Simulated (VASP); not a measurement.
MgCd:

```xyz
2
Lattice="1.6125 0.9310 4.8171 -1.6125 0.9310 4.8171 0.0000 -1.8619 4.8171" Properties=species:S:1:pos:R:3 pbc="T T T"
Cd    0.0000    0.0000    0.0000
Mg    0.0000    0.0000    7.2257
```

The cell comes from a database or a generator and needn't be the stable form of this composition.

Base run:

```yaml
Program: VASP 6.6.1
Functional: PBE
Potentials_or_basis: VASP PAW PBE potentials, release 64 (Cd_sv_GW, Mg_sv_GW)
Cutoff: 600 eV
k_mesh: 10 × 10 × 10
Occupations: fermi-dirac, width 0.05 eV
Spin: no spin polarisation
```

Its results: pressure 0.7 GPa.

Q: The run is repeated on the same cell with these changes: potentials or basis from VASP PAW PBE potentials, release 64 (Cd_sv_GW, Mg_sv_GW) to VASP PAW PBE potentials, release 64 (Cd, Mg_pv); further incar settings from ALGO = Normal; EDIFF = 1e-06; NBANDS = 22 to ALGO = Normal; EDIFF = 1e-06; NBANDS = 17; valence electrons from 30 to 20. What comes out?

A: Pressure 1.2 GPa.

Cost: of two timed runs behind this (PBE band structure; inputs of 2 atoms), the shorter took 4.4 min of wall time and the longer 8.1 min, on one MPI rank of Intel Xeon Platinum 8488C (Sapphire Rapids). Launch command: `mpirun -np 1 vasp_std > vasp.out`. The hosts were shared with other jobs.
